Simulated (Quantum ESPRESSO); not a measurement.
MnSe: band structure with PBEsol

Crystal: MnSe.

```
Se Mn
1.0
     0.00000    2.73429    2.73429
     2.73429    0.00000    2.73429
     2.73429    2.73429    0.00000
Se Mn
1 1
Direct
  0.50000 0.50000 0.50000
  0.00000 0.00000 0.00000
```

The cell is a database's computed one.

| Quantity | Value |
| --- | --- |
| Program | Quantum ESPRESSO 7.5 |
| Task | band structure |
| Functional | PBEsol |
| Potentials or basis | PseudoDojo 0.4.1 SR PBEsol standard |
| Cutoff | 1306 eV |
| Density cutoff | 5225 eV |
| k mesh | 8 × 8 × 8 |
| Occupations | fermi-dirac, width 0.05 eV |
| Spin | collinear spin, ferromagnetic start |
| Starting moments | [0.0, 4.0] μB |
| Mixing beta | 0.3 |
| Most SCF iterations | 120 |
| SCF threshold | 4e-10 Ry |

```json
{
  "Pressure": "-5.9 GPa",
  "Band gap on the k mesh": "none (metal or under the smearing width)",
  "Net moment": "4.72 μB per cell",
  "Absolute moment": "4.72 μB per cell",
  "Site moments": "Se +0.11; Mn +4.29 μB",
  "Valence electrons inside the program's atomic spheres": "Se 14.36; Mn 13.37"
}
```

Levels at the corners of the path, in eV from the Fermi level:
Spin up:
```csv
point,band 14,band 15,band 16,band 17,band 18,band 19,band 20,band 21,band 22,band 23
Γ,-3.47,-3.47,-1.52,-1.52,-1.52,0.81,8.13,8.13,8.13,9.31
X,-3.24,-3.24,-3.05,-3.05,-2.67,0.12,4.85,10.07,10.91,10.91
W,-3.05,-2.90,-2.90,-2.81,-2.39,3.66,5.74,6.95,6.95,12.41
K,-3.30,-3.11,-2.86,-2.61,-1.56,1.83,5.90,8.31,8.42,9.84
Γ,-3.47,-3.47,-1.52,-1.52,-1.52,0.81,8.13,8.13,8.13,9.31
L,-3.16,-3.16,-2.83,0.26,0.26,2.33,4.83,4.83,7.60,11.00
U,-3.30,-3.11,-2.86,-2.61,-1.56,1.83,5.90,8.31,8.42,9.84
W,-3.05,-2.90,-2.90,-2.81,-2.39,3.66,5.74,6.95,6.95,12.41
L,-3.16,-3.16,-2.83,0.26,0.26,2.33,4.83,4.83,7.60,11.00
K,-3.30,-3.11,-2.86,-2.61,-1.56,1.83,5.90,8.31,8.42,9.84
U,-3.30,-3.11,-2.86,-2.61,-1.56,1.83,5.90,8.31,8.42,9.84
X,-3.24,-3.24,-3.05,-3.05,-2.67,0.12,4.85,10.07,10.91,10.91
```
Spin down:
```csv
point,band 10,band 11,band 12,band 13,band 14,band 15,band 16,band 17
Γ,-14.27,-1.32,-1.32,-1.32,0.27,0.27,0.27,0.33
X,-13.04,-5.32,-2.94,-2.94,-0.70,0.68,1.24,1.27
W,-12.97,-4.50,-4.50,-3.93,0.87,0.87,0.92,1.22
K,-13.01,-4.91,-4.55,-3.05,0.21,1.16,1.19,1.29
Γ,-14.27,-1.32,-1.32,-1.32,0.27,0.27,0.27,0.33
L,-13.21,-6.13,-3.00,-3.00,1.05,1.05,1.20,2.86
U,-13.01,-4.91,-4.55,-3.05,0.21,1.16,1.19,1.29
W,-12.97,-4.50,-4.50,-3.93,0.87,0.87,0.92,1.22
L,-13.21,-6.13,-3.00,-3.00,1.05,1.05,1.20,2.86
K,-13.01,-4.91,-4.55,-3.05,0.21,1.16,1.19,1.29
U,-13.01,-4.91,-4.55,-3.05,0.21,1.16,1.19,1.29
X,-13.04,-5.32,-2.94,-2.94,-0.70,0.68,1.24,1.27
```

Wall time 2.6 min on 1 thread of Intel(R) Xeon(R) Platinum 8488C (Sapphire Rapids) (shared host), peak memory 0.26 GiB.

Caveat: a cell with one magnetic atom can't hold antiferromagnetic order, which such compounds often take; semilocal functionals often make such compounds metallic where correlation or magnetic order opens a gap, which also shifts bond lengths. With open d or f shells a metallic result of PBEsol can be an artefact of self-interaction; +U or a hybrid may open a gap.
